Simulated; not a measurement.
# NiI2: equation of state with PBEsol

NiI2:

```
I Ni
1.0
     1.94600    1.12352    6.54467
    -1.94600    1.12352    6.54467
     0.00000   -2.24705    6.54467
I Ni
2 1
Cartesian
  0.0000 0.0000 14.7255
  0.0000 0.0000 4.9085
  0.0000 0.0000 0.0000
```

| Property | Result |
| --- | --- |
| Program | unnamed code |
| Task | equation of state |
| Functional | PBEsol |
| Potentials or basis | all-electron LAPW, scalar-relativistic |
| Basis error allowed | 0.001 eV/atom |
| k mesh | 8 × 8 × 8 |
| Occupations | fermi-dirac, width 0.05 eV |
| Spin | collinear spin, ferromagnetic start |
| Starting moments | [0.0, 0.0, 1.0] μB |

The equilibrium volume is 26.14 Å³/atom (rough: see the caveat) and the bulk modulus at fixed shape and positions is 45 GPa (rough).

Energy against volume, from the lowest point:
```
volume (Å³/atom)  energy (meV/atom)
          26.901               0.00
          27.473               5.87
          28.046              14.48
          28.618              25.55
          29.191              38.83
          29.763              54.08
          30.335              71.09
```

All runs of the series together: 4.4 min on 4 threads of Arm Neoverse V1 (shared host).

Caveat: the minimum lies near or beyond the end of the volumes run; the cell was scaled at fixed shape and fractional positions, which overstates the stiffness of a crystal with free parameters, most of all of layers and chains. Spin-orbit coupling is left out, which matters for the levels of I.
